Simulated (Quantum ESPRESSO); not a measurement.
Runs of Quantum ESPRESSO 7.5 on HgTe (Coloradoite). It takes space group F-43m (No. 216, cubic). The conventional cell has a = 6.429 Å, b = 6.429 Å, c = 6.429 Å, α = 90.00°, β = 90.00°, γ = 90.00°. Hg (site symmetry -43m) is surrounded by 4 Te at 2.78 Å. Te (site symmetry -43m) is surrounded by 4 Hg at 2.78 Å. 

| level | cell | k mesh | smearing | share of exact exchange | q mesh for exact exchange | cutoff for exact exchange | SCF threshold | mesh quality | gap on the mesh (eV) |
| --- | --- | --- | --- | --- | --- | --- | --- | --- | --- |
| PBE0 | as given | 2 × 2 × 2 | fermi-dirac 0.05 eV | 0.05 | 2 × 2 × 2 | 1904.8 eV | 1e-07 Ry | coarse | none |
| PBE0 | as given | 2 × 2 × 2 | fermi-dirac 0.05 eV | 0.5 | 2 × 2 × 2 | 1904.8 eV | 1e-07 Ry | coarse | (a) |
| PBE0 | as given | 2 × 2 × 2 | fermi-dirac 0.05 eV | 0.25 | 2 × 2 × 2 | 1904.8 eV | 1e-07 Ry | coarse | 1.12 |
| vdW-DF3-opt1 | volume scaled by 0.92 | 7 × 7 × 7 | cold 0.1 eV | - | - | - | 4e-10 Ry | not flagged | none |
| PBE0 | as given | 2 × 2 × 2 | fermi-dirac 0.05 eV | 0.1 | 2 × 2 × 2 | 1904.8 eV | 1e-07 Ry | coarse | none |

Alike in all rows: task single point; potentials or basis SG15 PBE 1.2; no spin polarisation; cutoff (eV) 952.

**Question.** Estimate the missing entries.

**Answer.** (a) 2.89.

Caveats: some runs use coarse meshes; the mesh is coarse for exact exchange, which widens gaps (some runs); spin-orbit coupling is left out, which moves the levels of the heavy elements (some runs).

A k mesh can miss the band edges, and the runs leave out spin-orbit coupling on Hg, Te.

A gap of «none» marks a metal or a gap under the smearing width.

Runs at the PBE level aren't shown here.

Wall times with 2 atoms in the input: PBE0 single point (4 runs), 46 s to 8 min each on 2 MPI ranks of Arm Neoverse V1; vdW-DF3-opt1 single point, 2.5 min on one thread of AMD EPYC 7B13 (Zen 3). This isn't a like-for-like benchmark. The hosts were shared, so the times are rough.
